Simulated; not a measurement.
Method: DFT PBE, scalar-relativistic, plane waves, PAW. All cells share a 420 eV cutoff and Γ-centred k meshes spaced at most about 0.3 Å⁻¹ (about 0.25 or finer for metals, 2π included). No spin polarisation in the final relaxations.

These are static total energies at zero pressure.

Two relaxed structures of GePd:

A.

```xyz
2
Lattice="0.0000 2.6073 2.6073 2.6073 0.0000 2.6073 2.6073 2.6073 0.0000" Properties=species:S:1:pos:R:3 pbc="T T T"
Ge    2.6073    2.6073    2.6073
Pd    0.0000    0.0000    0.0000
```

B.

```xyz
2
Lattice="2.8821 0.0000 0.0000 -1.4411 2.4960 0.0000 0.0000 0.0000 4.9118" Properties=species:S:1:pos:R:3 pbc="T T T"
Ge    0.0000    0.0000    0.0000
Pd    0.0000    0.0000    2.4559
```

Task: Which form is favoured at zero pressure, and by what margin per atom?

Result: A is lower, by 98 meV/atom. A has the rock salt type, space group Fm-3m (No. 225), 17.7 Å³/atom and no gap on its mesh; B has space group P6/mmm (No. 191), 17.7 Å³/atom and no gap. Counting Ge atoms around Pd (those within 1.25 times the shortest such distance or 1.15 times the sum of covalent radii), A has Pd 6 and B has Pd 2. In A, Ge is surrounded by 6 Pd at 2.61 Å; around Pd lie 6 Ge at 2.61 Å. In B, around Ge lie 2 Pd at 2.46 Å and 6 Ge at 2.88 Å; around Pd lie 2 Ge at 2.46 Å and 6 Pd at 2.88 Å. Both come from invented guesses. A third cell relaxed alike, in Pnma (a cell as deposited in COD), lies 0.34 eV/atom below the lower of the two.

Cells relaxed within their symmetry can be saddle points.

Timing: 3 of the runs behind this (PBE cell relaxation; inputs of 2 to 8 atoms) took 45 s to 4.5 min of wall time each, on one thread of Intel Xeon Platinum 8259CL (Skylake/Cascade Lake). Launch command: `dft run input.yaml --threads 1 --pin off --max-ram 2560MiB --backend cpu --events-out ev --progress --plain --runs-dir out`. The hosts were shared, so the times are rough. The program was a development build.
